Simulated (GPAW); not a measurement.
Crystal: Mg3Si.

```
CELL_PARAMETERS angstrom
3.12725 0.00000 0.00000
0.00000 4.93519 0.00000
0.00000 0.00000 5.19634
ATOMIC_POSITIONS crystal
Si 0.50000 0.00000 0.16437
Mg 0.50000 0.50000 0.84138
Mg 0.00000 0.50000 0.32648
Mg 0.00000 0.00000 0.66778
```

The cell comes from a database or a generator and needn't be the stable form of this composition.

| Quantity | Value |
| --- | --- |
| Program | GPAW 26.7.0 |
| Task | single point |
| Functional | PBEsol |
| Potentials or basis | PAW data sets generated in the run's folder for this functional |
| Cutoff | 800 eV |
| Basis | pw |
| k mesh | 9 × 6 × 5 |
| Occupations | fermi-dirac, width 0.05 eV |
| Spin | no spin polarisation |

On this cell: pressure -1.2 GPa; largest force 0.035 eV/Å; band gap on the k mesh none (metal or under the smearing width).

The same run follows on a disturbed copy (atoms moved at random, drawn with an rms of 0.05 Å):

```xyz
4
Lattice="3.1273 0.0000 0.0000 0.0000 4.9352 0.0000 0.0000 0.0000 5.1963" Properties=species:S:1:pos:R:3 pbc="T T T"
Si    1.5748   -0.0426    0.8135
Mg    1.5657    2.4799    4.3095
Mg   -0.0053    2.4862    1.6970
Mg    0.0206   -0.0141    3.5052
```

Task: What changes?

Result: The energy (extrapolated to zero smearing) moves by +3.4 meV/atom; pressure -1.0 GPa; largest force 0.252 eV/Å; band gap on the k mesh none (metal or under the smearing width).

Forces on the atoms (eV/Å):
```
Si  -0.004  0.092  0.076
Mg   0.016 -0.111  0.225
Mg   0.010 -0.100 -0.204
Mg  -0.022  0.119 -0.098
```

Stress tensor (GPa, compression positive):
```
-1.31 -0.01  0.05
-0.01 -1.26  0.07
 0.05  0.07 -0.54
```

Timing: of two timed runs behind this (PBEsol single point; inputs of 4 atoms), the shorter took 2.4 min of wall time and the longer 5.3 min, on one thread of Arm Neoverse V1. The hosts were shared with other jobs, which can slow a run.
